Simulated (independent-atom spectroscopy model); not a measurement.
Model calculation of the refractive index n = 1 − δ + i β from Henke atomic scattering factors, independent atoms; the tables cover 30 eV to 30 keV.

The intended calculation: Ba₃Al₅, density 3.837 g/cm³, photon energy 1486.7 eV.

Problem. This was typed. What does the program do?

```yaml
formula: Ba3Al5
density: 3837   # g/cm3
photon_energy: 1486.7   # eV
```

Solution. It runs and returns δ = 2.428e-01, β = 9.154e-02. The density was typed in kg/m³, 1000 times too large, and δ and β scale with it. The sound input gives δ = 2.428e-04 and β = 9.154e-05.
